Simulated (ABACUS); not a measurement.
## NiO: equation of state with MS2

NiO:

```
Ni O
1.0
     0.00000    2.08590    2.08590
     2.08590    0.00000    2.08590
     2.08590    2.08590    0.00000
Ni O
1 1
Direct
  0.00000 0.00000 0.00000
  0.50000 0.50000 0.50000
```

```yaml
Program: ABACUS 3.10.1
Task: equation of state
Functional: MS2
Potentials_or_basis: SG15 ONCV 1.2 PBE
Cutoff: 1537 eV
Density_cutoff: 6150 eV
Basis: plane waves
k_mesh: 7 × 7 × 7
Occupations: fermi-dirac, width 0.05 eV
Spin: collinear spin, ferromagnetic start
Starting_moments: "[1.0, 0.0] μB"
```

* Equilibrium volume: 10.20 Å³/atom (rough: see the caveat)
* Bulk modulus: 162 GPa (rough)

Energy against volume, from the lowest point:
```tsv
volume (Å³/atom)	energy (meV/atom)
8.531	171.42
8.894	89.40
9.257	33.85
9.620	0.00
```

All runs of the series together: 2.9 min on 4 threads of Intel(R) Xeon(R) 6975P-C (Granite Rapids), on a shared host.

Caveat: the k mesh is coarse (spacing up to 0.37 Å⁻¹), so the values aren't converged; the minimum lies near or beyond the end of the volumes run; the potentials were made for another functional, which shifts forces and pressure.
